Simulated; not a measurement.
Crystal: CuO.

```
Cu O
1.0
     0.18960   -2.17229   -2.04314
    -2.01972    0.10630   -1.95984
     2.38320    2.28584   -4.38944
Cu O
2 2
Direct
  0.45623 0.53069 0.48541
  0.97428 0.98587 0.02436
  0.80166 0.74472 0.73928
  0.26782 0.23873 0.25095
```

The cell comes from a database or a generator and needn't be the stable form of this composition.

The cell isn't the ideal one: all atoms moved at random, sigma 0.1 Å a component, cell strained at random, sigma 0.1.

Base run:

| Property | Result |
| --- | --- |
| Program | unnamed code |
| Functional | r2SCAN |
| Potentials or basis | built-in PAW |
| Cutoff | 500 eV |
| Density cutoff | 2000 eV |
| k mesh | 10 × 10 × 5 |
| Occupations | fermi-dirac, width 0.05 eV |
| Spin | no spin polarisation |
| Hubbard terms | Cu d U = 5 eV |

Its results: band gap on the k mesh none (metal or under the smearing width); pressure -8.1 GPa; largest force 1.622 eV/Å.

The run is repeated on the same cell with these changes: hubbard terms from Cu d U = 5 eV to Cu d U = 1 eV. What comes out?

Band gap on the k mesh none (metal or under the smearing width); pressure -10.4 GPa; largest force 1.647 eV/Å.

Caveats: the run has no spin polarisation; U without spin polarisation on a metal has little footing; the PAW data sets come from PBE, with cores solved anew for the run's functional, which leaves a small shift of forces and pressure; forces of over 1 eV/Å show positions far from the minimum, so gaps and moduli don't describe the material at rest.

Not every run made on this cell is shown here.

Run times: of two timed runs behind this (r2SCAN+U band structure; inputs of 4 atoms), the shorter took 64 s of wall time and the longer 69 s, on 2 threads of Arm Neoverse V1. Launch command: `dft run input.yaml --threads 2 --pin off --max-ram 5632MiB --backend cpu --events-out ev --progress --plain --runs-dir out`. The hosts were shared, so the times are rough. The program was a development build.
